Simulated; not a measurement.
**HgBr: projected DOS by orbital**

```
CELL_PARAMETERS angstrom
-2.37154 2.37154 5.64317
2.37154 -2.37154 5.64317
2.37154 2.37154 -5.64317
ATOMIC_POSITIONS crystal
Hg 0.88496 0.88496 0.00000
Hg 0.11504 0.11504 0.00000
Br 0.65650 0.65650 0.00000
Br 0.34350 0.34350 0.00000
```

Atoms are numbered in the order listed.

Structure from Materials Project entry mp-23177 (possibly hypothetical), not relaxed further.

No spin–orbit coupling, which matters for the heavy atoms here.

Computed with an electronic-structure code, DFT, r2SCAN, all-electron LAPW, scalar-relativistic.

Sampling and basis: a Γ-centred 7×7×7 k mesh, Fermi–Dirac smearing of 0.01 eV, basis error target 0.5 meV/atom, no spin polarisation.

States per eV for one atom of each kind, in 0.4 eV bins named by their centres, from the valence-band top, projected on a minimal set of Löwdin-orthogonalised atomic shells; orbitals are real harmonics on the Cartesian axes, equal curves share a column, and empty bins are left out, as is all above 11.3 eV, near the top of the computed bands.

Hg1 5d:

```
# E all dz2 dxz=dyz dx2-y2 dxy
-7.1 2.08 2.07 0.00 0.00 0.00
-5.9 4.89 0.01 2.43 0.00 0.02
-5.5 4.79 0.07 0.04 2.36 2.28
-5.1 11.27 1.90 2.10 2.61 2.55
-4.7 0.62 0.09 0.26 0.00 0.01
-3.9 0.20 0.14 0.02 0.01 0.00
-3.5 0.19 0.14 0.02 0.01 0.01
-3.1 0.17 0.11 0.02 0.00 0.01
-2.7 0.05 0.03 0.01 0.00 0.00
-2.3 0.04 0.02 0.01 0.00 0.00
-1.9 0.10 0.03 0.03 0.00 0.01
-1.5 0.11 0.04 0.02 0.00 0.02
-1.1 0.11 0.04 0.02 0.00 0.04
-0.7 0.13 0.09 0.01 0.00 0.02
-0.3 0.04 0.03 0.01 0.00 0.01
2.9 0.03 0.03 0.00 0.00 0.00
3.3 0.04 0.04 0.00 0.00 0.00
3.7 0.01 0.01 0.00 0.00 0.00
```

Br3 4p:

```
# E all pz px=py
-7.1 0.17 0.17 0.00
-5.9 0.10 0.02 0.04
-5.5 0.11 0.03 0.04
-5.1 0.59 0.35 0.12
-4.7 0.02 0.01 0.00
-3.9 0.40 0.18 0.11
-3.5 0.52 0.26 0.13
-3.1 1.07 0.72 0.18
-2.7 0.40 0.23 0.08
-2.3 0.70 0.19 0.25
-1.9 1.59 0.38 0.60
-1.5 1.84 0.47 0.69
-1.1 2.87 0.47 1.20
-0.7 2.49 0.61 0.94
-0.3 1.10 0.18 0.46
0.1 0.04 0.00 0.02
2.5 0.02 0.02 0.00
2.9 0.22 0.18 0.02
3.3 0.33 0.27 0.03
3.7 0.13 0.11 0.01
4.1 0.01 0.01 0.00
4.5 0.01 0.01 0.00
4.9 0.01 0.00 0.01
5.3 0.01 0.00 0.00
5.7 0.02 0.00 0.01
6.1 0.02 0.00 0.01
6.5 0.01 0.00 0.00
6.9 0.01 0.01 0.00
7.3 0.02 0.01 0.00
7.7 0.03 0.02 0.00
8.1 0.05 0.03 0.01
8.5 0.01 0.01 0.00
```

Hg1 6s:

```
# E all
-7.1 0.18
-5.5 0.01
-5.1 0.03
-3.9 0.54
-3.5 0.64
-3.1 0.59
-2.7 0.17
-2.3 0.05
-1.9 0.06
-1.5 0.08
-1.1 0.09
-0.7 0.22
-0.3 0.47
0.1 0.02
2.5 0.05
2.9 0.54
3.3 0.72
3.7 0.25
4.1 0.01
4.5 0.01
6.5 0.01
6.9 0.01
7.3 0.01
7.7 0.02
8.1 0.02
```

Time and hardware: the run behind this (4 atoms in its input) took 6.5 min of wall time on one thread of Arm Neoverse V1, with a peak memory of 1.1 GiB. Command: `dft run input.yaml --threads 1 --pin off --max-ram 4096MiB --backend cpu --events-out ev --progress --plain --runs-dir out`. The host was shared with other jobs. The program was a development build.
